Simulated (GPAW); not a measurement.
The system is ScF3.

```
CELL_PARAMETERS angstrom
4.01245 0.00000 0.00000
0.00000 4.01245 0.00000
0.00000 0.00000 4.01245
ATOMIC_POSITIONS crystal
Sc 0.00000 0.00000 0.00000
F 0.00000 0.00000 0.50000
F 0.00000 0.50000 0.00000
F 0.50000 0.00000 0.00000
```

Base run:

```yaml
Program: GPAW 26.7.0
Functional: r2SCAN
Potentials_or_basis: GPAW PAW data sets (gpaw-data 1.2.1)
Cutoff: 800 eV
Basis: pw
k_mesh: 7 × 7 × 7
Occupations: fermi-dirac, width 0.05 eV
Spin: no spin polarisation
```

Its results: band gap on the k mesh 7.09 eV, indirect (least direct gap 7.59 eV); pressure -0.2 GPa.

Task: The run is repeated on the same cell with these changes: functional from r2SCAN to SCAN; k mesh from 7 × 7 × 7 to 6 × 6 × 6. What comes out?

Result: Band gap on the k mesh 7.12 eV, indirect (least direct gap 7.64 eV); pressure -0.8 GPa.

Several settings changed at once, so the effect can't be laid on one alone.

Caveats: the PAW data sets were made with another functional, which shifts forces and pressure a little; an odd mesh through Γ misses points on the zone boundary, where band edges often lie (some runs).

Cost: of two timed runs behind this (inputs of 4 atoms), the shorter took 3.8 min of wall time and the longer 6.7 min, on one thread of Arm Neoverse V2 or Intel Xeon 6975P-C (Granite Rapids). Of these: SCAN band structure, 6.7 min. The hosts were shared, so the times are rough.
